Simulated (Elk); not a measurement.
BeTe under changes of volume

One of the cells (21.254 Å³/atom); the others are scaled copies at fixed shape and fractional positions:

```
Te Be
1.0
     0.00000    2.77000    2.77000
     2.77000    0.00000    2.77000
     2.77000    2.77000    0.00000
Te Be
1 1
Cartesian
  4.1550 4.1550 4.1550
  0.0000 0.0000 0.0000
```

```yaml
Program: Elk 11.2.3 (patched build)
Functional: LDA
Potentials_or_basis: APW+lo converged
rgkmax: 10
k_mesh: 8 × 8 × 8
Occupations: fermi-dirac, width 0.05 eV
Spin: no spin polarisation
```

| volume (Å³/atom) | energy over the lowest point (meV/atom) | gap on the mesh (eV) |
| --- | --- | --- |
| 19.979 | ? | ? |
| 20.404 | 10.46 | 1.66 |
| 20.829 | 3.30 | 1.72 |
| 21.254 | 0.00 | 1.77 |
| 21.679 | 0.21 | 1.82 |
| 22.104 | 3.58 | 1.86 |
| 22.529 | 9.84 | 1.91 |

Problem. What does the run at 19.979 Å³/atom give?

Solution. Energy over the lowest point 21.89 meV/atom; gap on the mesh 1.61 eV.

Worked out: A Birch-Murnaghan fit of order 3 (a polynomial in V^(-2/3)) to the other rows has its minimum at 21.44 Å³/atom with B0 = V·E''(V) = 64 GPa and B' = 3.9. It gives 21.89 meV/atom at 19.979 Å³/atom, against the run's 21.89. A straight line through the other rows of the gap, of slope 2.48 eV per unit of ln V, extrapolates to 1.61 eV, against the run's 1.61.

Energies are extrapolated to zero smearing.

Caveats: spin-orbit coupling is left out, which moves the levels of the heavy elements; some core charge leaks from the spheres.

A mesh can miss the band edges.

Time and hardware: 7 timed runs behind this (LDA equation of state; inputs of 2 atoms) took 2.7 to 3.3 min of wall time each (median 2.9 min), on 2 threads of Arm Neoverse V1. Launch command: `OMP_NUM_THREADS=2 elk`. The hosts were shared, so the times are rough.
